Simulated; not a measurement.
Crystal: LaSb.

```
La Sb
1.0
     0.00000    3.24500    3.24500
     3.24500    0.00000    3.24500
     3.24500    3.24500    0.00000
La Sb
1 1
Direct
  0.00000 0.00000 0.00000
  0.50000 0.50000 0.50000
```

Base run:

| Property | Result |
| --- | --- |
| Program | unnamed code |
| Functional | PBEsol |
| Potentials or basis | all-electron LAPW, scalar-relativistic |
| Cutoff | 163 eV (chosen from the basis error) |
| Basis error allowed | 0.001 eV/atom |
| k mesh | 7 × 7 × 7 |
| Occupations | fermi-dirac, width 0.05 eV |
| Spin | no spin polarisation |
| Hubbard terms | La f U = 8 eV |

Its results: band gap on the k mesh none (metal or under the smearing width); pressure -0.3 GPa.

Task: After a change of settings the same cell gave: band gap on the k mesh none (metal or under the smearing width); pressure -0.8 GPa. Which change was it?
A. hubbard terms from La f U = 8 eV to La f U = 2 eV
B. functional from PBEsol to LDA; hubbard terms from La f U = 8 eV to La f U = 6 eV
C. functional from PBEsol to LDA

Result: A.

Caveats: U is the effective U less J, on atomic orbitals that reach past the spheres; U without spin polarisation on a metal has little footing; the U is typed as a test and isn't derived for this compound.

The runs don't all hold the same shells in valence.

Runs at the PBE level aren't shown here.

Timing: 14 timed runs behind this (inputs of 2 atoms) took 3.4 to 19 s of wall time each (median 4.7 s), on 2 threads of Arm Neoverse V1 or Intel Xeon Platinum 8175M (Skylake/Cascade Lake). For example: PBEsol single point, 3.4 s; LDA+U single point (6 runs), 4.5 to 4.7 s each; PBEsol band structure (4 runs), 15 to 19 s each. Each time covers all that its run computed. The hosts were shared, and the program was a development build.
